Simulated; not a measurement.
# TiS2 (P-3m1): notebook

Runs on TiS2. Level: PBE. Tasks: single point.

All numbers are computed with an electronic-structure code; they aren't measurements. Logs are shortened: lines on timing, memory, paths and dates and some standing lists are left out, and cuts for length are marked.

### 1 The structure

Symmetry: P-3m1, No. 164, trigonal system. Conventional cell: a = 3.412 Å, b = 3.412 Å, c = 5.695 Å, α = 90.00°, β = 90.00°, γ = 120.00°. Around Ti (site symmetry -3m) lie 6 S at 2.43 Å. S (site symmetry 3m) is surrounded by 3 Ti at 2.43 Å.

### 2 Single point, PBE, 17.99 Å³/atom (volume scaled by 0.94)

Input file input.yaml:

```yaml
crystal:
  lattice:
    - [3.3423478029, 0.0, 0.0]
    - [-1.6711739015, 2.8945581056, 0.0]
    - [0.0, 0.0, 5.5787428891]
  atoms:
    - { symbol: Ti, position: [0.0, 0.0, 0.0] }
    - { symbol: S, position: [0.6666666667, 0.3333333333, 0.75] }
    - { symbol: S, position: [0.3333333333, 0.6666666667, 0.25] }
kpoints:
  mp_grid: { grid: [9, 9, 5] }
scf:
  occupations: { method: fermi_dirac, width: 0.05 }
hamiltonian:
  xc: pbe
  pseudopotentials: { kind: all_electron, lapw: { basis_error: 0.001 } }
output:
  forces: true
  stress: true
  eigenvalues: true
```

Potentials or basis: all-electron LAPW, scalar-relativistic.

Run with:

```console
$ dft run input.yaml --threads 2 --pin off --max-ram 5120MiB --backend cpu --events-out ev --progress --plain --runs-dir out
```

The log of the run:

```text
Warning: RAYON_NUM_THREADS=2 ignored (pool sized by the plan → 2); use --threads N
LAPW: plane waves up to 8.296 Å⁻¹, error target 1.0e-3 eV per atom; small_component_spin mean_spin; S in spheres of 1.067 Å, 14 of its electrons in bands, Dirac shells []; Ti in spheres of 1.314 Å, 12 of its electrons in bands, Dirac shells [] (how accurate: hamiltonian.pseudopotentials.lapw.basis_error, Limitations)
Engine: dft, x86_64-unknown-linux-gnu
Pseudopotentials: kind: all_electron
Pseudopotential: Ti, LAPW, valence charge 12, lapw/all_electron/scalar/gaussian/Ti, Koelling and Harmon's equation, gaussian nucleus
Pseudopotential: S, LAPW, valence charge 14, lapw/all_electron/scalar/gaussian/S, Koelling and Harmon's equation, gaussian nucleus
Functional definition: PBE
  parameter kappa = 0.804
  parameter beta = 0.06672455060314922
  exchange = pbe_x(kappa = kappa, mu = beta*pi^2/3)
  correlation = pbe_c(beta = beta)
Crystal: 3 atoms, lattice volume = 53.972 Å³
Basis set: ecut = 262.1882880617892 eV, 549 PW (Γ), exchange–correlation at level 2
Bands: 24, of which v1, the nominal top of the filled ones, is band 20 counted from 1 (19 counted from 0)
Symmetry: 12 space group operations
Space group: P-3m1 (ITA 164), of the structure as read, at distance tolerance 3.8e-5 Å
k-points: 50 of 405
Non-local potential: Ti, projectors of the file, none
Non-local potential: S, projectors of the file, none
Initial density: superposition of atomic densities (chi_scale 0.1, normalization cell, long waves kept (reshape's long-wave potential 0.08 eV rms))
Initial wavefunctions: plane waves of lowest kinetic energy (no species holds an atomic orbital)
Functional: x = pbe(κ = 0.804, μ = 0.2195149727645171), c = pbe(β = 0.06672455060314922)
iter 1 solved again at ethr=4.36e-3 eV; its pass at ethr=1.00e-1 eV (dr2=1.74e0 eV) is discarded
SCF iter   1: F=—  HF=-44963.265582 eV  |F-HF|=—  |Δ(HF+E_count)|=         —  Δρ=5.04e-2  dr2=1.75e0  ethr=4.36e-3  ⟨swp⟩=2.0  Hψ=8691  notcnv=0
preconditioner: auto → Resta (q_TF=auto, 2.595 Å⁻¹)  ε∞=7.3  [insulator: Δε(μ)=0.601 eV  Ē_g=8.032 eV  σ=0.050 eV  W_gap=1.00  n_scr=22 (ndim 8)  ℏωp=20.2 eV  f_vac=0.010  D(μ)=0.00/eV (n_scr^D=0)  ε∞_Penn≈7.3]
SCF iter   2: F=—  HF=-44963.192474 eV  |F-HF|=—  |Δ(HF+E_count)|=   7.31e-2  Δρ=4.66e-2  dr2=4.11e0  ethr=4.36e-3  ⟨swp⟩=3.0  Hψ=3895  notcnv=0
preconditioner: auto → LDOS  [metal: Δε(μ)=0.026 eV  Ē_g=6.619 eV  σ=0.050 eV  W_gap=0.13  n_scr=22 (ndim 8)  ℏωp=20.2 eV  f_vac=0.012  D(μ)=1.21/eV (n_scr^D=2)  β→1.0]
iter 3 solved again at ethr=8.45e-5 eV; its pass at ethr=4.36e-3 eV (dr2=3.38e-2 eV) is discarded
SCF iter   3: F=—  HF=-44962.471296 eV  |F-HF|=—  |Δ(HF+E_count)|=   7.21e-1  Δρ=9.72e-3  dr2=3.40e-2  ethr=8.45e-5  ⟨swp⟩=2.2  Hψ=6266  notcnv=0
SCF iter   4: F=—  HF=-44962.473969 eV  |F-HF|=—  |Δ(HF+E_count)|=         —  Δρ=3.87e-3  dr2=6.96e-3  ethr=8.45e-5  ⟨swp⟩=2.0  Hψ=3518  notcnv=0
the basis was enlarged: its passes take 262.9 KiB over the memory plan, 2 of 2 planned eigensolver slots
SCF iter   5: F=—  HF=-44962.475565 eV  |F-HF|=—  |Δ(HF+E_count)|=   1.60e-3  Δρ=4.45e-4  dr2=1.49e-4  ethr=1.74e-5  ⟨swp⟩=2.0  Hψ=3418  notcnv=0
SCF iter   6: F=—  HF=-44962.475564 eV  |F-HF|=—  |Δ(HF+E_count)|=   1.13e-6  Δρ=8.78e-5  dr2=7.03e-6  ethr=3.72e-7  ⟨swp⟩=3.0  Hψ=3549  notcnv=0
SCF iter   7: F=—  HF=-44962.475566 eV  |F-HF|=—  |Δ(HF+E_count)|=   1.34e-6  Δρ=2.09e-5  dr2=4.94e-7  ethr=1.76e-8  ⟨swp⟩=3.0  Hψ=3550  notcnv=0
SCF iter   8: F=-44962.475566 eV  HF=-44962.475566 eV  |F-HF|=3.27e-10  |Δ(HF+E_count)|=   9.11e-8  Δρ=1.44e-6  dr2=1.65e-9  ethr=1.23e-9  ⟨swp⟩=2.0  Hψ=3420  notcnv=0
SCF 1 converged in 8 iterations: F = -44962.475566 eV  dr2 = 1.65e-9
SCF converged after 8 iterations
Free energy (F): -44962.475566 eV
Harris-Foulkes:  -44962.475566 eV  (|F-HF|=3.27e-10)
Internal energy: -44962.470075 eV  (E = F + TS)
E sigma→0 (E₀):  -44962.472820 eV
Entropy (-TS):   -0.005490 eV (-1.830 meV/atom)
Fermi energy:    9.429615 eV
--- Per-component energies (eV) ---
  E_band       = -2647.061763
  E_kinetic    = 45288.043975
  E_xc         = -2545.318606
  E_electrostatic = -87705.195444  (all electrons and nuclei)
  E_smearing   = -0.005490  (= −TS)
  E_closure    = 0.000000  (closes the sum)
  E_atoms      = -44943.785933  (free atoms, spherical and without spin; not in F)
  Σ components = -44962.475566   (vs F -44962.475566, Δ=0.00e0)
  Basis errors (estimates in eV, not in F): energy 4.4e-4 per atom: plane waves 4.0e-4 (2.2e-4 summed), levels above the bands 3.3e-30, relativity 1.5e-8, radial functions 3.6e-5, core shells 4.0e-7; eigenvalues (radial functions only) 2.0e-6; not estimated: angular momenta, meshes, grids; target (lapw.basis_error) 1.0e-3; muffin-tin radii S 1.067 Å, Ti 1.314 Å
--- Forces (eV/Å), atoms counted from 1 ---
  atom   1  Ti    -0.00000000     0.00000000     0.00000000
  atom   2  S      0.00000000     0.00000000    -0.60564715
  atom   3  S     -0.00000000    -0.00000000     0.60564715
  max |Σ_I F_I| component: 4.63e-18 eV/Å
--- Stress (GPa, compression-positive) ---
        6.861915      -0.000000      -0.000000
       -0.000000       6.861915      -0.000000
       -0.000000      -0.000000       7.871403
  P = ⅓ Tr σ = 7.1984 GPa (71.984 kbar)
--- Band table (eV; the first three rows and the last of 50) ---
  k-point 0: bands = ["-195.7596", "-195.7596", "-140.5324", "-140.5324", "-140.5324", "-140.5324", "-140.5247", "-140.5247", "-48.0460", "-24.3077", "-24.2461", "-24.2461", "-4.7017", "-2.8088", "3.7221", "6.4726", "6.4726", "9.4296", "9.5543", "9.5543", "9.9350", "9.9350", "10.3707", "13.1215"]
  k-point 1: bands = ["-195.7596", "-195.7596", "-140.5324", "-140.5324", "-140.5324", "-140.5324", "-140.5247", "-140.5247", "-48.0460", "-24.3078", "-24.2461", "-24.2461", "-4.5940", "-3.0133", "4.1369", "6.4886", "6.4886", "8.5108", "9.4834", "9.4834", "9.9283", "9.9283", "10.7925", "13.2427"]
  k-point 2: bands = ["-195.7596", "-195.7596", "-140.5324", "-140.5324", "-140.5324", "-140.5324", "-140.5247", "-140.5247", "-48.0460", "-24.3079", "-24.2461", "-24.2461", "-4.3437", "-3.4077", "5.1086", "6.5154", "6.5154", "7.1419", "9.3756", "9.3756", "9.9152", "9.9152", "11.0643", "13.4416"]
  k-point 49: bands = ["-195.7596", "-195.7596", "-140.5324", "-140.5324", "-140.5324", "-140.5324", "-140.5247", "-140.5247", "-48.0276", "-24.3615", "-24.3615", "-24.2691", "-2.6028", "-2.6028", "4.7575", "4.7575", "5.3234", "6.3067", "7.0720", "7.0720", "10.6931", "11.0330", "11.0330", "13.2675"]
```

Run time: 3.3 s. Hardware: 2 threads of AMD EPYC 9R45 (Zen 5), shared host; peak memory 0.4 GiB.

Results:

```
Free energy            : -44962.4756 eV
Pressure               : 7.2 GPa
Largest force          : 0.606 eV/Å
Band gap on the k mesh : none (metal or under the smearing width)
```

### 3 Single point, PBE, 18.37 Å³/atom (volume scaled by 0.96)

Edit input.yaml of step 2 so:

```diff
@@ -2,5 +2,5 @@
   lattice:
-    - [3.3423478029, 0.0, 0.0]
-    - [-1.6711739015, 2.8945581056, 0.0]
-    - [0.0, 0.0, 5.5787428891]
+    - [3.365886239, 0.0, 0.0]
+    - [-1.6829431195, 2.9149429893, 0.0]
+    - [0.0, 0.0, 5.6180311053]
   atoms:
```

Potentials or basis: all-electron LAPW, scalar-relativistic.

Run with:

```console
$ dft run input.yaml --threads 2 --pin off --max-ram 5120MiB --backend cpu --events-out ev --progress --plain --runs-dir out
```

Wall time 3.5 s (2 threads of AMD EPYC 9R45 (Zen 5), shared host); peak memory 0.4 GiB.

It converged, with:

* Free energy: -44962.5180 eV
* Pressure: 4.7 GPa
* Largest force: 0.341 eV/Å
* Band gap on the k mesh: none (metal or under the smearing width)

### 4 Single point, PBE, 18.76 Å³/atom (volume scaled by 0.98)

Edit input.yaml of step 3 so:

```diff
@@ -2,5 +2,5 @@
   lattice:
-    - [3.365886239, 0.0, 0.0]
-    - [-1.6829431195, 2.9149429893, 0.0]
-    - [0.0, 0.0, 5.6180311053]
+    - [3.3890999812, 0.0, 0.0]
+    - [-1.6945499906, 2.9350466796, 0.0]
+    - [0.0, 0.0, 5.6567773718]
   atoms:
```

Run with:

```console
$ dft run input.yaml --threads 2 --pin off --max-ram 5120MiB --backend cpu --events-out ev --progress --plain --runs-dir out
```

It took 3.4 s on 2 threads of AMD EPYC 9R45 (Zen 5), shared host; peak memory 0.4 GiB.

Results (log left out):

| Quantity | Value |
| --- | --- |
| Free energy | -44962.5435 eV |
| Pressure | 2.4 GPa |
| Largest force | 0.096 eV/Å |
| Band gap on the k mesh | none (metal or under the smearing width) |

### 5 Single point, PBE, 19.14 Å³/atom

Edit input.yaml of step 4 so:

```diff
@@ -2,5 +2,5 @@
   lattice:
-    - [3.3890999812, 0.0, 0.0]
-    - [-1.6945499906, 2.9350466796, 0.0]
-    - [0.0, 0.0, 5.6567773718]
+    - [3.412, 0.0, 0.0]
+    - [-1.706, 2.9548786777, 0.0]
+    - [0.0, 0.0, 5.695]
   atoms:
```

Run with:

```console
$ dft run input.yaml --threads 2 --pin off --max-ram 5120MiB --backend cpu --events-out ev --progress --plain --runs-dir out
```

Wall time 3.2 s (2 threads of AMD EPYC 9R45 (Zen 5), shared host); peak memory 0.41 GiB.

Results (log left out):

| Property | Result |
| --- | --- |
| Free energy | -44962.5536 eV |
| Pressure | 0.4 GPa |
| Largest force | 0.132 eV/Å |
| Band gap on the k mesh | none (metal or under the smearing width) |

### 6 Single point, PBE, 19.52 Å³/atom (volume scaled by 1.02)

Edit input.yaml of step 5 so:

```diff
@@ -2,5 +2,5 @@
   lattice:
-    - [3.412, 0.0, 0.0]
-    - [-1.706, 2.9548786777, 0.0]
-    - [0.0, 0.0, 5.695]
+    - [3.434596685, 0.0, 0.0]
+    - [-1.7172983425, 2.974447981, 0.0]
+    - [0.0, 0.0, 5.7327163309]
   atoms:
```

Potentials or basis: all-electron LAPW, scalar-relativistic.

Run with:

```console
$ dft run input.yaml --threads 2 --pin off --max-ram 5120MiB --backend cpu --events-out ev --progress --plain --runs-dir out
```

It took 3.6 s on 2 threads of AMD EPYC 9R45 (Zen 5), shared host; peak memory 0.41 GiB.

Results (log left out):

| Property | Result |
| --- | --- |
| Free energy | -44962.5497 eV |
| Pressure | -1.5 GPa |
| Largest force | 0.344 eV/Å |
| Band gap on the k mesh | none (metal or under the smearing width) |

Caveat: this functional lacks dispersion, which binds the layers, so the pressure and a relaxed spacing across them are unreliable.

### 7 Single point, PBE, 19.90 Å³/atom (volume scaled by 1.04)

Edit input.yaml of step 6 so:

```diff
@@ -2,5 +2,5 @@
   lattice:
-    - [3.434596685, 0.0, 0.0]
-    - [-1.7172983425, 2.974447981, 0.0]
-    - [0.0, 0.0, 5.7327163309]
+    - [3.4568998858, 0.0, 0.0]
+    - [-1.7284499429, 2.9937631195, 0.0]
+    - [0.0, 0.0, 5.7699428048]
   atoms:
```

Run with:

```console
$ dft run input.yaml --threads 2 --pin off --max-ram 5120MiB --backend cpu --events-out ev --progress --plain --runs-dir out
```

It took 3.5 s on 2 threads of AMD EPYC 9R45 (Zen 5), shared host; peak memory 0.42 GiB.

The run converged. Its results:

* Free energy: -44962.5331 eV
* Pressure: -3.1 GPa
* Largest force: 0.540 eV/Å
* Band gap on the k mesh: none (metal or under the smearing width)

Caveat: this functional lacks dispersion, which binds the layers, so the pressure and a relaxed spacing across them are unreliable.

### 8 Single point, PBE, 20.29 Å³/atom (volume scaled by 1.06)

Edit input.yaml of step 7 so:

```diff
@@ -2,5 +2,5 @@
   lattice:
-    - [3.4568998858, 0.0, 0.0]
-    - [-1.7284499429, 2.9937631195, 0.0]
-    - [0.0, 0.0, 5.7699428048]
+    - [3.4789189501, 0.0, 0.0]
+    - [-1.7394594751, 3.0128321885, 0.0]
+    - [0.0, 0.0, 5.8066950237]
   atoms:
```

Run with:

```console
$ dft run input.yaml --threads 2 --pin off --max-ram 5120MiB --backend cpu --events-out ev --progress --plain --runs-dir out
```

It took 3.4 s on 2 threads of AMD EPYC 9R45 (Zen 5), shared host; peak memory 0.42 GiB.

It converged, with:

```
Free energy            : -44962.5052 eV
Pressure               : -4.6 GPa
Largest force          : 0.722 eV/Å
Band gap on the k mesh : none (metal or under the smearing width)
```

Caveat: this functional lacks dispersion, which binds the layers, so the pressure and a relaxed spacing across them are unreliable.
